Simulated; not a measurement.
## Varying the input for CaBiAu₄

The reference input for the program (plane-wave DFT with PAW):

```yaml
crystal:
  lattice:
    - [0.0, 3.99789697, 3.99789697]
    - [3.99789697, 0.0, 3.99789697]
    - [3.99789697, 3.99789697, 0.0]
  atoms:
    - { symbol: Ca, position: [0.75, 0.75, 0.75] }
    - { symbol: Bi, position: [0.0, 0.0, 0.0] }
    - { symbol: Au, position: [0.37538324, 0.87385028, 0.37538324] }
    - { symbol: Au, position: [0.37538324, 0.37538324, 0.37538324] }
    - { symbol: Au, position: [0.87385028, 0.37538324, 0.37538324] }
    - { symbol: Au, position: [0.37538324, 0.37538324, 0.87385028] }
basis:
  ecutwfc: 420
kpoints:
  mp_grid: { grid: [4, 4, 4] }
hamiltonian:
  xc: pbe
scf:
  occupations: { method: gaussian, width: 0.1 }
output:
  forces: true
  stress: true
  eigenvalues: true
```

Command:

```bash
dft run input.yaml --threads 1 --pin off --max-ram 1331MiB --backend cpu --events-out ev --progress --plain --runs-dir out
```

The run converges in 6 SCF iterations on 8 irreducible k-points: pressure 2.27 GPa, largest force 0.035 eV/Å, no gap.

These settings were drawn at random to show what each does; none of the numbers is a converged property of the crystal. Each trial's input is given as a difference from the reference's; energies are extrapolated to zero smearing where there is one, and pressure is positive in compression.

Trial 1:

```diff
 basis:
-  ecutwfc: 420
+  ecutwfc: "18 Ha"
+  ecutrho_ratio: 2
 kpoints:
-  mp_grid: { grid: [4, 4, 4] }
+  mp_grid: { kspacing: 0.76 }
 hamiltonian:
+  dispersion: d3bjatm
 scf:
+  n_extra_bands: 0
+  max_iter: 62
```

The program refuses the input:

```text
Error: inconsistent input (scf.n_extra_bands, scf.occupations.method): n_bands = 51 leaves no empty band above the 51 bands per channel that the deck's 101 electrons occupy, and the occupations search for the Fermi level (a smearing at a finite width, or tetrahedra): a level found among occupied bands alone can fill a metal as an insulator …
```

Next try, with these keys changed back:

```diff
 scf:
-  n_extra_bands: 0
```

The run converges in 7 SCF iterations on 3 irreducible k-points: pressure -1.12 GPa, largest force 0.429 eV/Å, no gap. It warns that the density cutoff lies under the recommended one.

Trial 2:

```diff
-basis:
-  ecutwfc: 420
+basis: {}
+accuracy: medium
```

The run converges in 6 SCF iterations on 8 irreducible k-points: the reference's energy to 0.01 meV per atom, pressure 2.27 GPa, largest force 0.035 eV/Å, no gap.

Trial 3:

```diff
 basis:
+  xc_grid: 4
 kpoints:
-  mp_grid: { grid: [4, 4, 4] }
+  mp_grid: { grid: [1, 1, 1] }
 scf:
-  occupations: { method: gaussian, width: 0.1 }
+  occupations: { method: fermi_dirac, width: "0.02 Ry" }
```

The run converges in 8 SCF iterations on 1 irreducible k-point: energy 1.67 eV per atom above the reference, pressure 16.78 GPa, largest force 0.033 eV/Å, no gap.

Trial 4:

```diff
 kpoints:
-  mp_grid: { grid: [4, 4, 4] }
+  mp_grid: { grid: [1, 3, 5], shift: [0.25, 0.25, 0.25] }
 hamiltonian:
-  xc: pbe
+  xc: blyp
+  dispersion: d4
```

The run converges in 8 SCF iterations on 15 irreducible k-points: pressure 1.54 GPa, largest force 0.119 eV/Å, no gap. It warns that the mesh lowers the symmetry. Forces of BLYP on these PAW sets can be off by 10 %.

Trial 5:

```diff
 basis:
-  ecutwfc: 420
+  ecutwfc: "41 Ry"
 kpoints:
-  mp_grid: { grid: [4, 4, 4] }
+  mp_grid: { grid: [1, 1, 1] }
 scf:
+  mixing: { preconditioner: none }
+  initial_density: { chi_scale: 0, normalization: atom }
+  max_iter: 20
```

The run converges in 9 SCF iterations on 1 irreducible k-point: energy 1.69 eV per atom above the reference, pressure 16.72 GPa, largest force 0.010 eV/Å, no gap.

Trial 6:

```diff
 basis:
+  ecutrho_ratio: 12
```

The run converges in 6 SCF iterations on 8 irreducible k-points: energy 0.08 meV per atom above the reference, pressure 2.27 GPa, largest force 0.035 eV/Å, no gap.

Trial 7:

```diff
 kpoints:
-  mp_grid: { grid: [4, 4, 4] }
+  mp_grid: { grid: [2, 2, 1] }
```

The run converges in 8 SCF iterations on 3 irreducible k-points: energy 325 meV per atom above the reference, pressure 4.56 GPa, largest force 0.478 eV/Å, no gap. It warns that the mesh lowers the symmetry.

Trial 8:

```diff
 basis:
-  ecutwfc: 420
+  ecutwfc: 250
 kpoints:
-  mp_grid: { grid: [4, 4, 4] }
+  mp_grid: { grid: [1, 1, 1], shift: [0, 0, 0.5] }
 scf:
+  max_iter: 30
+  convergence: { dr2_threshold: "1e-4 eV" }
```

The run converges in 6 SCF iterations on 1 irreducible k-point: energy 1.18 eV per atom above the reference, pressure 3.03 GPa (unreliable at so low a cutoff), largest force 0.872 eV/Å (unreliable too), no gap. It warns that the cutoff lies under the recommended one, 420 eV for these potentials; that the SCF threshold is loose for the forces; that the SCF threshold is loose for the stress.

Trial 9:

```diff
 crystal:
   atoms:
-    - { symbol: Bi, position: [0.0, 0.0, 0.0] }
+    - { symbol: Bi, position: [0.0, 0.0, 0.0], spin: 0.5 }
 basis:
-  ecutwfc: 420
+  ecutwfc: 330
 kpoints:
-  mp_grid: { grid: [4, 4, 4] }
+  mp_grid: { grid: [2, 2, 2] }
 hamiltonian:
+  hubbard: { sites: [{ species: Au, l: d, u: 3.5, j: 0.46 }] }
 scf:
-  occupations: { method: gaussian, width: 0.1 }
+  occupations: { method: tetrahedron_uncorrected }
+  lower_state_search: "off"
+  max_iter: 60
 output:
+  populations: true
+magnetization:
+  spin_polarized: true
+  magnetic_field: 300
```

The run converges in 16 SCF iterations on 3 irreducible k-points: pressure 3.68 GPa, largest force 0.268 eV/Å, no gap, cell moment 0.18 μB (in the typed magnetic field). It warns that the printed bands weren't solved further after the SCF; that the cutoff lies under the recommended one, 420 eV for these potentials; that the count of filled bands differs between k-points. Under a U the state reached may not be the lowest.

Trial 10 (origin moved):

```diff
 crystal:
   atoms:
-    - { symbol: Ca, position: [0.75, 0.75, 0.75] }
-    - { symbol: Bi, position: [0.0, 0.0, 0.0] }
-    - { symbol: Au, position: [0.37538324, 0.87385028, 0.37538324] }
-    - { symbol: Au, position: [0.37538324, 0.37538324, 0.37538324] }
-    - { symbol: Au, position: [0.87385028, 0.37538324, 0.37538324] }
-    - { symbol: Au, position: [0.37538324, 0.37538324, 0.87385028] }
+    - { symbol: Ca, position: [1.535, 1.264, 1.577] }
+    - { symbol: Bi, position: [0.785, 0.514, 0.827] }
+    - { symbol: Au, position: [1.16038324, 1.38785028, 1.20238324] }
+    - { symbol: Au, position: [1.16038324, 0.88938324, 1.20238324] }
+    - { symbol: Au, position: [1.65885028, 0.88938324, 1.20238324] }
+    - { symbol: Au, position: [1.16038324, 0.88938324, 1.70085028] }
 basis:
-  ecutwfc: 420
+  ecutwfc: "16 Ha"
```

The run converges in 6 SCF iterations on 8 irreducible k-points: energy 0.32 meV per atom below the reference, pressure 2.27 GPa, largest force 0.035 eV/Å, no gap.

Wall time of the runs with 6 atoms in the input, where recorded: PBE+D3(BJ)+ATM single point, 3.8 s; PBE single point (8 runs), 1.4 to 11 s each; PBE+U single point, 12 s; BLYP+D4 single point, 22 s. They ran on one thread (processor not recorded). Each time covers all that its run computed. The program was a development build.
